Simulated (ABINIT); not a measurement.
# Te2Pd (Merenskyite) (P-3m1) in ABINIT: notebook

The runs below take Te2Pd (Merenskyite) through band structure, with PW91, PBE, BLYP.

Everything below comes from runs of ABINIT 10.8.3 (patched build). Logs are shortened: lines on timing, memory, paths and dates and some standing lists are left out, and cuts for length are marked. The log counts tension as positive stress, the text compression.

## Step 1: Starting point

It takes space group P-3m1 (No. 164, trigonal). The conventional cell has a = 4.037 Å, b = 4.037 Å, c = 5.126 Å, α = 90.00°, β = 90.00°, γ = 120.00°. Around Te (site symmetry 3m) lie 3 Pd at 2.66 Å. Pd (site symmetry -3m) is surrounded by 6 Te at 2.66 Å.

## Step 2: Band structure, PW91

run.abi

```
# Datasets: ground state, then fixed potential
ndtset 2

# Pseudopotentials
pp_dirpath "./"
pseudos "Te.GGA_PBE-JTH.xml, Pd.GGA_PBE-JTH.xml"

# Structure
acell 4.0365 4.0365 5.1262 Angstrom
rprim
     1.0000000000     0.0000000000     0.0000000000
    -0.5000000000     0.8660254038     0.0000000000
     0.0000000000     0.0000000000     1.0000000000
ntypat 2
znucl 52 46
natom 3
typat 1 1 2
xred
     0.6666666667     0.3333333333     0.7500000000
     0.3333333333     0.6666666667     0.2500000000
     0.0000000000     0.0000000000     0.0000000000

# Plane-wave basis
ecut 23.0
pawecutdg 45.0

# Exchange and correlation
ixc -109134

# Bands and occupations
occopt 3
tsmear 0.00183747

# SCF cycle
nstep 100

# Output
iomode 3
prtwf 0
prteig 0
prtebands 0
prtden1 1
prtvha1 1
prtvclmb1 1
prtpot1 1

# Dataset 1
kptopt1 1
ngkpt1 8 8 5
nshiftk1 1
shiftk1 0.0 0.0 0.0
nband1 19
tolvrs1 1.0e-9

# Dataset 2: bands along G-M-K-G-A-L-H-A
iscf2 -2
getden2 1
nband2 23
nbdbuf2 2
tolwfr2 1.0e-12
kptopt2 -7
ndivsm2 6
prteig2 1
prtvol2 -3
kptbounds2
     0.0000000000     0.0000000000     0.0000000000
     0.5000000000     0.0000000000     0.0000000000
     0.3333333333     0.3333333333     0.0000000000
     0.0000000000     0.0000000000     0.0000000000
     0.0000000000     0.0000000000     0.5000000000
     0.5000000000     0.0000000000     0.5000000000
     0.3333333333     0.3333333333     0.5000000000
     0.0000000000     0.0000000000     0.5000000000
```

Potentials or basis: JTH PAW PBE v2.0.

The run is started by

```console
$ abinit run.abi > log 2>&1
```

run.abo:

```text
.Version 10.8.3 of ABINIT
 DATASET    1 : space group P-3 m 1 (#164); Bravais hP (primitive hexag.)
================================================================================
 Values of the parameters that define the memory need for DATASET  1.
     intxc =       0    ionmov =       0      iscf =      17    lmnmax =      18
     lnmax =       6     mgfft =      45  mpssoang =       3    mqgrid =    3001
     natom =       3  nloc_mem =       2    nspden =       1   nspinor =       1
    nsppol =       1      nsym =      12    n1xccc =       1    ntypat =       2
    occopt =       3   xclevel =       2
       mpw =        2582          nfft =       58320          nkpt =          40
 PAW method is used; the additional fine FFT grid is defined by:
   mgfftf=        60    nfftf =    138240
================================================================================
================================================================================

 DATASET    2 : space group P-3 m 1 (#164); Bravais hP (primitive hexag.)
================================================================================
 Values of the parameters that define the memory need for DATASET  2.
     intxc =       0    ionmov =       0      iscf =      -2    lmnmax =      18
     lnmax =       6     mgfft =      45  mpssoang =       3    mqgrid =    3001
     natom =       3  nloc_mem =       2    nspden =       1   nspinor =       1
    nsppol =       1      nsym =      12    n1xccc =       1    ntypat =       2
    occopt =       3   xclevel =       2
       mpw =        2605          nfft =       58320          nkpt =          64
 PAW method is used; the additional fine FFT grid is defined by:
   mgfftf=        60    nfftf =    138240
================================================================================
================================================================================

--------------------------------------------------------------------------------
------------- Echo of variables that govern the present computation ------------
--------------------------------------------------------------------------------
 -outvars: echo values of preprocessed input variables --------
            acell      7.6278795072E+00  7.6278795072E+00  9.6871140666E+00 Bohr
              amu      1.27600000E+02  1.06420000E+02
             ecut      2.30000000E+01 Hartree
           getden1          0
           getden2          1
             iscf1         17
             iscf2         -2
              ixc     -109134
           jdtset        1    2
           kptopt1          1
           kptopt2         -7
         kptrlatt        8    0    0      0    8    0      0    0    5
          kptrlen1     4.84355703E+01
          kptrlen2     3.00000000E+01
            natom           3
            nband1         19
            nband2         23
           nbdbuf1          0
           nbdbuf2          2
           ndtset           2
           ndivsm1          0
           ndivsm2          6
            ngfft          36      36      45
          ngfftdg          48      48      60
             nkpt1         40
             nkpt2         64
            nstep         100
             nsym          12
           ntypat           2
           occopt           3
        pawecutdg      4.50000000E+01 Hartree
         pawxcdev           0
        prtebands           0
           prteig1          0
           prteig2          1
           prtpot1          1
           prtpot2          0
         prtvclmb1          1
         prtvclmb2          0
           prtvha1          1
           prtvha2          0
           prtvol1          0
           prtvol2         -3
            prtwf           0
            rprim      1.0000000000E+00  0.0000000000E+00  0.0000000000E+00
                      -5.0000000000E-01  8.6602540380E-01  0.0000000000E+00
                       0.0000000000E+00  0.0000000000E+00  1.0000000000E+00
           shiftk1     0.00000000E+00  0.00000000E+00  0.00000000E+00
           shiftk2     5.00000000E-01  5.00000000E-01  5.00000000E-01
          spgroup         164
           tolvrs1     1.00000000E-09
           tolvrs2     0.00000000E+00
           tolwfr1     0.00000000E+00
           tolwfr2     1.00000000E-12
           tsmear      1.83747000E-03 Hartree
            typat      1  1  2
           useylm           1
           xangst      2.0182500000E+00  1.1652371808E+00  3.8446500000E+00
[... 255 lines left out ...]

 getcut: wavevector=  0.0000  0.0000  0.0000  ngfft=  36  36  45
         ecut(hartree)=     23.000   => boxcut(ratio)=   2.10392

 Fine grid specifications (used for densities):

 getcut: wavevector=  0.0000  0.0000  0.0000  ngfft=  48  48  60
         ecut(hartree)=     45.000   => boxcut(ratio)=   2.05109
--------------------------------------------------------------------------------

================================================================================
 Non-SCF case, kpt    1 (  0.00000  0.00000  0.00000), residuals and eigenvalues=
  8.68E-13  6.41E-13  7.29E-13  5.63E-13  7.71E-13  8.29E-13  5.52E-13  3.86E-13
  5.15E-13  5.72E-13  7.07E-13  9.23E-13  8.34E-13  3.85E-13  7.15E-13  8.24E-13
  6.26E-13  9.61E-13  8.09E-13  8.71E-13  6.98E-13  1.57E-05  2.25E-07
 -3.2631E+00 -2.0057E+00 -2.0057E+00 -2.0006E+00 -6.2991E-01 -5.0529E-01
 -3.5381E-01 -3.2553E-01 -3.2553E-01 -2.5880E-01 -2.5880E-01 -2.1207E-01
 -1.3272E-01 -1.3272E-01 -9.3951E-02 -9.3951E-02 -6.0836E-02 -1.2300E-02
  6.8750E-02  1.1464E-01  1.1464E-01  2.4460E-01  2.4956E-01
 Non-SCF case, kpt    2 (  0.05000  0.00000  0.00000), residuals and eigenvalues=
  8.95E-13  8.43E-13  8.18E-13  8.17E-13  5.79E-13  6.62E-13  8.74E-13  9.26E-13
  7.96E-13  5.48E-13  6.92E-13  5.36E-13  7.95E-13  8.14E-13  6.75E-13  8.02E-13
[... 487 lines left out ...]
  8.68E-13  6.64E-13  6.59E-13  7.76E-13  6.30E-13  9.31E-13  9.59E-13  9.69E-13
  9.58E-13  7.88E-13  5.44E-13  6.15E-13  8.11E-13  3.80E-12  2.49E-07
 -3.2631E+00 -2.0057E+00 -2.0057E+00 -2.0006E+00 -5.9831E-01 -5.6866E-01
 -3.2391E-01 -3.2223E-01 -2.7993E-01 -2.6077E-01 -2.6055E-01 -1.9291E-01
 -1.7503E-01 -1.5585E-01 -1.4036E-01 -6.3395E-02 -5.9558E-02  5.2368E-02
  7.5315E-02  8.4457E-02  1.0938E-01  1.4384E-01  1.6450E-01
 Non-SCF case, kpt   64 (  0.00000  0.00000  0.50000), residuals and eigenvalues=
  9.71E-13  4.31E-13  9.42E-13  7.21E-13  4.18E-13  9.14E-13  6.55E-13  8.65E-13
  9.18E-13  9.35E-13  4.68E-13  7.67E-13  7.93E-13  4.63E-13  7.93E-13  7.76E-13
  6.62E-13  6.79E-13  7.98E-13  5.89E-13  7.26E-13  3.93E-10  7.48E-05
 -3.2631E+00 -2.0057E+00 -2.0057E+00 -2.0006E+00 -5.9913E-01 -5.6902E-01
 -3.2266E-01 -3.2266E-01 -2.8010E-01 -2.6004E-01 -2.6004E-01 -1.9518E-01
 -1.5750E-01 -1.5584E-01 -1.5584E-01 -5.6098E-02 -5.6098E-02  4.7933E-02
  7.8828E-02  7.8828E-02  1.0492E-01  1.6264E-01  1.6305E-01

--- !ResultsGS
iteration_state: {dtset: 2, }
comment   : Summary of ground state results
lattice_vectors:
- [  7.6278795,   0.0000000,   0.0000000, ]
- [ -3.8139398,   6.6059374,   0.0000000, ]
- [  0.0000000,   0.0000000,   9.6871141, ]
lattice_lengths: [   7.62788,    7.62788,    9.68711, ]
lattice_angles: [ 90.000,  90.000, 120.000, ] # degrees, (23, 13, 12)
lattice_volume:   4.8812685E+02
convergence: {deltae:  0.000E+00, res2:  0.000E+00, residm:  9.988E-13, diffor:  0.000E+00, }
etotal    :  -1.45634508E+02
entropy   :   0.00000000E+00
fermie    :  -1.23666982E-01
cartesian_stress_tensor: null
pressure_GPa: null
xred      :
- [  6.6667E-01,   3.3333E-01,   7.5000E-01, Te]
- [  3.3333E-01,   6.6667E-01,   2.5000E-01, Te]
- [  0.0000E+00,   0.0000E+00,   0.0000E+00, Pd]
cartesian_forces: null
force_length_stats: {min: null, max: null, mean: null, }
...

 Integrated electronic density in atomic spheres:
 ------------------------------------------------
 Atom  Sphere_radius  Integrated_density
    1        2.31107          3.10245640
    2        2.31107          3.10245640
    3        2.51165         17.06652394

================================================================================

 ----iterations are completed or convergence reached----

 Mean square residual over all n,k,spin=   73.799E-14; max=  99.876E-14
 reduced coordinates (array xred) for    3 atoms
       0.666666666667      0.333333333333      0.750000000000
       0.333333333333      0.666666666667      0.250000000000
       0.000000000000      0.000000000000      0.000000000000

 cartesian coordinates (angstrom) at end:
    1      2.01825000000000     1.16523718081290     3.84465000000000
    2     -0.00000000000000     2.33047436162580     1.28155000000000
    3      0.00000000000000     0.00000000000000     0.00000000000000
 length scales=  7.627879507227  7.627879507227  9.687114066628 bohr
              =  4.036500000000  4.036500000000  5.126200000000 angstroms
 Eigenvalues (hartree) for nkpt=  64  k points:
 kpt#   1, nband= 23, wtk=  1.00000, kpt=  0.0000  0.0000  0.0000 (reduced coord)
  -3.26311   -2.00571   -2.00571   -2.00056   -0.62991   -0.50529   -0.35381   -0.32553
  -0.32553   -0.25880   -0.25880   -0.21207   -0.13272   -0.13272   -0.09395   -0.09395
  -0.06084   -0.01230    0.06875    0.11464    0.11464    0.24460    0.24956
 kpt#   2, nband= 23, wtk=  1.00000, kpt=  0.0500  0.0000  0.0000 (reduced coord)
  -3.26311   -2.00571   -2.00571   -2.00056   -0.62897   -0.50584   -0.35273   -0.32500
  -0.32480   -0.25939   -0.25917   -0.21262   -0.14191   -0.13754   -0.09679   -0.08990
  -0.06064   -0.00436    0.07438    0.11047    0.11715    0.23136    0.23340
 kpt#   3, nband= 23, wtk=  1.00000, kpt=  0.1000  0.0000  0.0000 (reduced coord)
  -3.26311   -2.00572   -2.00571   -2.00055   -0.62617   -0.50748   -0.34954   -0.32345
  -0.32266   -0.26127   -0.26021   -0.21445   -0.16215   -0.14841   -0.10564   -0.08130
  -0.06067    0.01343    0.08464    0.10751    0.12431    0.20475    0.21318
 kpt#   4, nband= 23, wtk=  1.00000, kpt=  0.1500  0.0000  0.0000 (reduced coord)
  -3.26311   -2.00574   -2.00572   -2.00055   -0.62157   -0.51013   -0.34435   -0.32093
  -0.31926   -0.26483   -0.26170   -0.21832   -0.18352   -0.16148   -0.11893   -0.07191
  -0.06219    0.02970    0.08475    0.12632    0.13459    0.18013    0.19660
 kpt#   5, nband= 23, wtk=  1.00000, kpt=  0.2000  0.0000  0.0000 (reduced coord)
[... 225 lines left out ...]
  -0.28042   -0.26601   -0.26411   -0.20922   -0.18144   -0.15221   -0.12797   -0.10148
  -0.07490    0.06555    0.06789    0.11562    0.12886    0.12896    0.18099
 kpt#  62, nband= 23, wtk=  1.00000, kpt=  0.0556  0.0556  0.5000 (reduced coord)
  -3.26311   -2.00572   -2.00571   -2.00056   -0.59589   -0.56760   -0.32725   -0.32099
  -0.27967   -0.26285   -0.26206   -0.19322   -0.18713   -0.15540   -0.12909   -0.08064
  -0.06798    0.05976    0.07019    0.10217    0.11855    0.12658    0.17038
 kpt#  63, nband= 23, wtk=  1.00000, kpt=  0.0278  0.0278  0.5000 (reduced coord)
  -3.26311   -2.00571   -2.00571   -2.00056   -0.59831   -0.56866   -0.32391   -0.32223
  -0.27993   -0.26077   -0.26055   -0.19291   -0.17503   -0.15585   -0.14036   -0.06340
  -0.05956    0.05237    0.07532    0.08446    0.10938    0.14384    0.16450
 kpt#  64, nband= 23, wtk=  1.00000, kpt=  0.0000  0.0000  0.5000 (reduced coord)
  -3.26311   -2.00571   -2.00571   -2.00056   -0.59913   -0.56902   -0.32266   -0.32266
  -0.28010   -0.26004   -0.26004   -0.19518   -0.15750   -0.15584   -0.15584   -0.05610
  -0.05610    0.04793    0.07883    0.07883    0.10492    0.16264    0.16305

== END DATASET(S) ==============================================================
================================================================================

 -outvars: echo values of variables after computation  --------
            acell      7.6278795072E+00  7.6278795072E+00  9.6871140666E+00 Bohr
           etotal1    -1.4563450789E+02
            fcart1     1.8826692936E-28  1.0869596234E-28 -2.1473655636E-02
                      -2.3533366170E-28 -1.3586995293E-28  2.1473655636E-02
                       4.7066732340E-29  2.7173990586E-29 -0.0000000000E+00
            rprim      1.0000000000E+00  0.0000000000E+00  0.0000000000E+00
                      -5.0000000000E-01  8.6602540380E-01  0.0000000000E+00
                       0.0000000000E+00  0.0000000000E+00  1.0000000000E+00
           strten1    -2.8768270481E-04 -2.8768270600E-04 -2.2830433418E-04
                       0.0000000000E+00  0.0000000000E+00  0.0000000000E+00
           xangst      2.0182500000E+00  1.1652371808E+00  3.8446500000E+00
                      -9.6552508694E-17  2.3304743616E+00  1.2815500000E+00
                       0.0000000000E+00  0.0000000000E+00  0.0000000000E+00
             xred      6.6666666667E-01  3.3333333333E-01  7.5000000000E-01
                       3.3333333333E-01  6.6666666667E-01  2.5000000000E-01
                       0.0000000000E+00  0.0000000000E+00  0.0000000000E+00
 Calculation completed.
```

It took 3.9 min on 1 thread of Arm Neoverse V2, shared host; peak memory 0.2 GiB.

Results:

```
Free energy                                           : -3962.9168 eV
Pressure                                              : 7.9 GPa
Largest force                                         : 1.104 eV/Å
Band gap on the k mesh                                : none (metal or under the smearing width)
Valence electrons inside the program's atomic spheres : Te 3.10; Pd 17.07
```

Forces in eV/Å, atoms in the order of the input:
```
Te   0.000  0.000 -1.104
Te   0.000  0.000  1.104
Pd   0.000  0.000  0.000
```

Stress tensor (GPa, compression positive):
```
8.46 0.00 0.00
0.00 8.46 0.00
0.00 0.00 6.72
```

Levels at the corners of the path, in eV from the Fermi level:
```csv
point,band 12,band 13,band 14,band 15,band 16,band 17,band 18,band 19
Γ,-2.41,-0.25,-0.25,0.81,0.81,1.71,3.03,5.24
M,-3.37,-3.26,-3.00,-2.52,0.12,2.34,3.76,5.96
K,-3.56,-1.89,-1.89,-1.62,-0.38,-0.38,3.98,6.78
Γ,-2.41,-0.25,-0.25,0.81,0.81,1.71,3.03,5.24
A,-1.95,-0.92,-0.88,-0.88,1.84,1.84,4.67,5.51
L,-3.38,-3.05,-2.31,-0.39,0.37,1.23,4.84,5.22
H,-3.73,-3.42,-2.73,-2.73,2.39,2.39,7.31,7.44
A,-1.95,-0.92,-0.88,-0.88,1.84,1.84,4.67,5.51
```

Caveat: the PAW data sets were made with another functional, which shifts forces and pressure a little; spin-orbit coupling is left out, which moves the levels of the heavy elements; the cell's inner coordinates are idealised or old, which leaves forces on the atoms.

(Part 1 of 2 ends here.)
